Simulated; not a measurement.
# Na$_{2}$BrCl: where the heat goes in a short trajectory

Theory: DFT PBE, scalar-relativistic, plane waves, PAW. Settings: plane waves to 420 eV, k-mesh 2×2×2 (shifted by 0.5, 0.5, 0.5 steps), Fermi–Dirac smearing 0.02 eV. The mesh is coarse. No spin polarisation.

16 atoms start on the lattice sites below (V = 382.4 Å³, 1.00 times the source cell's; static pressure 1.34 GPa, largest force component 0.01 eV/Å) with velocities drawn for 200 K; Langevin thermostat aiming at the same temperature, fixed cell, 45 steps of 3 fs.

```
Na Br Cl
1.0
    -8.14410    0.00000    0.00000
    -4.07205   -7.05300    0.00000
    -4.07205   -2.35100    6.65812
Na Br Cl
8 4 4
Direct
  0.24581 0.24581 0.76258
  0.74581 0.24581 0.76258
  0.24581 0.74581 0.76258
  0.74581 0.74581 0.76258
  0.75419 0.75419 0.23742
  0.25419 0.75419 0.23742
  0.75419 0.25419 0.23742
  0.25419 0.25419 0.23742
  0.00000 0.00000 0.50000
  0.50000 0.00000 0.50000
  0.00000 0.50000 0.50000
  0.50000 0.50000 0.50000
  0.50000 0.50000 0.00000
  0.00000 0.50000 0.00000
  0.50000 0.00000 0.00000
  0.00000 0.00000 0.00000
```

```csv
t (fs),T (K),kinetic energy (meV/atom),potential energy over the first frame (meV/atom),P with the kinetic part (GPa)
0.0,188,24.2,0.0,1.44
9.0,179,23.1,1.1,1.46
18.0,159,20.5,3.7,1.49
27.0,169,21.9,7.2,1.57
36.0,201,26.0,11.6,1.67
45.0,191,24.7,17.2,1.79
54.0,140,18.1,22.4,1.88
63.0,140,18.1,25.9,1.95
72.0,113,14.6,27.5,1.95
81.0,95,12.3,27.2,1.93
90.0,142,18.3,25.1,1.90
99.0,163,21.1,23.0,1.87
108.0,159,20.5,21.6,1.85
117.0,151,19.5,20.2,1.83
126.0,194,25.0,19.1,1.83
135.0,237,30.7,18.4,1.82
```

T counts 3N degrees of freedom. Means over every step of the second half, not only the rows shown: T = 153 K, kinetic energy 19.8 meV/atom, potential energy 22.9 meV/atom, P = 1.88 GPa.

Question: Does the potential energy follow equipartition for harmonic vibrations?

Answer: In a harmonic crystal each vibration holds as much potential as kinetic energy on average; T is counted on all 3N degrees of freedom here, and the thermostat also drives the centre of mass, which has no potential energy, so the share is (N − 1)/N of the kinetic energy, 18.5 meV/atom. The run has 22.9, a ratio of 1.24. That is near one, as for a crystal vibrating about its sites. So short a run gives a rough mean. T is still well under the temperature that the thermostat aims for.

Question: Split the rise of pressure into the kinetic part and the rest. Can a thermal Grüneisen parameter be estimated?

Answer: The program counts the kinetic part as N k_B T/V = 0.09 GPa. The pressure lies 0.54 GPa over the static one in all, so the forces add 0.45 GPa. For a harmonic mode with ω ∝ V^(−γ) and an amplitude that scales with the cell, the forces add (2γ − 2/3)U/V, which needs no equipartition; when U equals the kinetic energy K, this and the kinetic part 2K/(3V) sum to the Mie–Grüneisen γE_th/V. With U = N × 22.9 meV, γ = 1/3 + V ΔP_forces/(2U) = 1.80, for harmonic vibrations a mean over the modes weighted by their potential energy, for uniform scaling of the cell (in a layered or otherwise anisotropic crystal this differs from γ under hydrostatic pressure). Most solids fall between 1 and 3, and tetrahedral, framework and layered ones often lower; anharmonic motion and pressure swings in a cell of 16 atoms make this value uncertain by tenths or more.

Wall-clock times with 16 atoms in the input: PBE single point, 3.6 s; PBE dynamics run, 2.2 min. They ran on 4 threads (processor not recorded). Launch command: `dft run input.yaml --threads 4 --pin off --max-ram 5120MiB --backend cpu --events-out ev --progress --plain --runs-dir out`. The times give a sense of scale, and aren't a controlled comparison. The program was a development build.
